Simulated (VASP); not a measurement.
Runs of VASP 6.6.1 on Li2Se. The structure is cubic, space group Fm-3m (No. 225). The conventional cell has a = 6.005 Å, b = 6.005 Å, c = 6.005 Å, α = 90.00°, β = 90.00°, γ = 90.00°. Se (site symmetry m-3m) has 8 Li at 2.60 Å as nearest neighbours. Li (site symmetry -43m) has 4 Se at 2.60 Å as nearest neighbours. 

```tsv
task	level	potentials or basis	cell	k mesh	cutoff (eV)	grid for exact exchange (PRECFOCK)	mesh quality	gap on the mesh (eV)	pressure (GPa)	relaxed volume (Å³/atom)
band structure	r2SCAN	VASP PAW PBE potentials, release 64 (Se, Li_sv)	as given	8 × 8 × 8	520	-	not flagged	3.46	-	-
band structure	HSE03	VASP PAW PBE potentials, release 64 (Se, Li_sv)	as given	4 × 4 × 4	520	Fast	coarse	(b)	-	-
band structure	PBE	VASP PAW PBE potentials, release 64 (Se, Li)	as given	8 × 8 × 8	500	-	not flagged	2.98	(a)	-
relaxation of cell and atoms	rev-vdW-DF2	VASP PAW PBE potentials, release 64 (Se, Li_sv)	relaxed	8 × 8 × 8	600	-	not flagged	2.94	0.0	17.81
relaxation of cell and atoms	PBE+D4	VASP PAW PBE potentials, release 64 (Se, Li_sv)	relaxed	8 × 8 × 8	600	-	not flagged	2.94	0.0	17.40
```

Alike in all rows: no spin polarisation; smearing fermi-dirac 0.05 eV.

Estimate the missing entries.

(a) 0.2; (b) 3.65.

Caveats: some runs use coarse meshes; the cutoff is under 1.25 times the usual one of these potentials, so pressure, stress and relaxed cells hold a basis-set (Pulay) error (some runs); the PAW data sets were made with another functional, which shifts forces and pressure a little (some runs).

A k mesh can miss the band edges, and the runs leave out spin-orbit coupling on Se.

Not every run made on this cell is shown here.

Wall times with 3 atoms in the input: PBE+D4 cell relaxation, 38 s; PBE band structure, 60 s; rev-vdW-DF2 cell relaxation, 1.8 min; r2SCAN band structure, 3.2 min; HSE03 band structure, 6.3 min. They ran on one MPI rank of various AMD EPYC and Intel Xeon processors. Launch command: `mpirun -np 1 vasp_std > vasp.out`. This isn't a like-for-like benchmark. The hosts were shared with other jobs.
